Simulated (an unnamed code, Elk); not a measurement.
**Spin–orbit splittings in Cu3Pd**

```
Cu Pd
1.0
     3.69700    0.00000    0.00000
     0.00000    3.69700    0.00000
     0.00000    0.00000    3.65900
Cu Pd
3 1
Direct
  0.00000 0.50000 0.50000
  0.50000 0.00000 0.50000
  0.50000 0.50000 0.00000
  0.00000 0.00000 0.00000
```

Atoms are numbered in the order listed.

The cell is COD entry 1525112, as deposited and not checked against the literature; nothing was relaxed.

Spin polarisation is left out, and whether a magnetic state lies lower isn't shown here.

Levels of theory: DFT, PBE, all-electron APW+lo, Dirac cores, scalar-relativistic bands (Elk 11.2.3 with local patches); DFT, PBE, all-electron APW+lo, Dirac cores, scalar-relativistic bands with second-variational spin-orbit coupling (Elk 11.2.3 with local patches).

Settings: a Γ-centred 9×9×9 k mesh, Fermi–Dirac smearing of 0.0816 eV, R·Kmax = 8 on the mean sphere radius, lmax = 10, no spin polarisation; the unnamed code's LAPW agrees with Elk's plain run of this crystal in finding no gap (where the two part, Elk's levels and gaps are left out).

Levels between -4 and 3 eV, each run counted from its own valence-band top where it has a gap, else its Fermi level. Scalar levels are listed once for both spins; with the coupling every spinor state is counted. Levels near the edges of the range can cross them.

Question: At Γ (0.000, 0.000, 0.000) the scalar-relativistic levels are -2.70 (×2), -2.64, -1.81, -1.76, -1.29, -1.18, -1.16 (×2), -0.84, -0.83, -0.44, -0.39 (×2), 1.98 (×2), 2.19. What are they with spin–orbit coupling?

Answer: -2.79 (×2), -2.76 (×2), -2.57 (×2), -1.80 (×2), -1.75 (×2), -1.31 (×2), -1.24 (×2), -1.17 (×2), -1.16 (×2), -0.84 (×2), -0.83 (×2), -0.47 (×2), -0.43 (×2), -0.31 (×2), 1.93 (×2), 2.01 (×2), 2.19 (×2).

Question: At R (0.000, 0.500, 0.500) the scalar-relativistic levels are -3.59, -3.58, -3.34, -3.13, -3.01, -2.98, -2.88, -2.87, -2.16, -2.15, -2.13, -1.95, -1.86, -1.84, -1.59, -1.58, 0.05 (×2), 1.13, 1.23. What are they with spin–orbit coupling?

Answer: -3.63 (×2), -3.58 (×2), -3.35 (×2), -3.15 (×2), -3.03 (×2), -3.01 (×2), -2.89 (×2), -2.88 (×2), -2.17 (×2), -2.16 (×2), -2.13 (×2), -1.98 (×2), -1.85 (×2), -1.82 (×2), -1.58 (×2), -1.56 (×2), 0.04 (×2), 0.07 (×2), 1.13 (×2), 1.23 (×2).

Question: At M (0.500, 0.500, 0.000) the scalar-relativistic levels are -3.54 (×2), -3.34, -3.10, -3.02, -2.95, -2.87 (×2), -2.16 (×2), -2.15, -1.98, -1.87, -1.85, -1.61 (×2), 0.01 (×2), 1.06, 1.18. What are they with spin–orbit coupling?

Answer: -3.59 (×2), -3.54 (×2), -3.35 (×2), -3.12 (×2), -3.04 (×2), -2.99 (×2), -2.88 (×2), -2.88 (×2), -2.17 (×4), -2.15 (×2), -2.01 (×2), -1.86 (×2), -1.83 (×2), -1.61 (×2), -1.59 (×2), -0.01 (×2), 0.02 (×2), 1.06 (×2), 1.18 (×2).

Wall time of the runs with 4 atoms in the input: unnamed code, 3.4 min on one thread of Arm Neoverse V2. The hosts were shared with other jobs. The unnamed code was a development build.
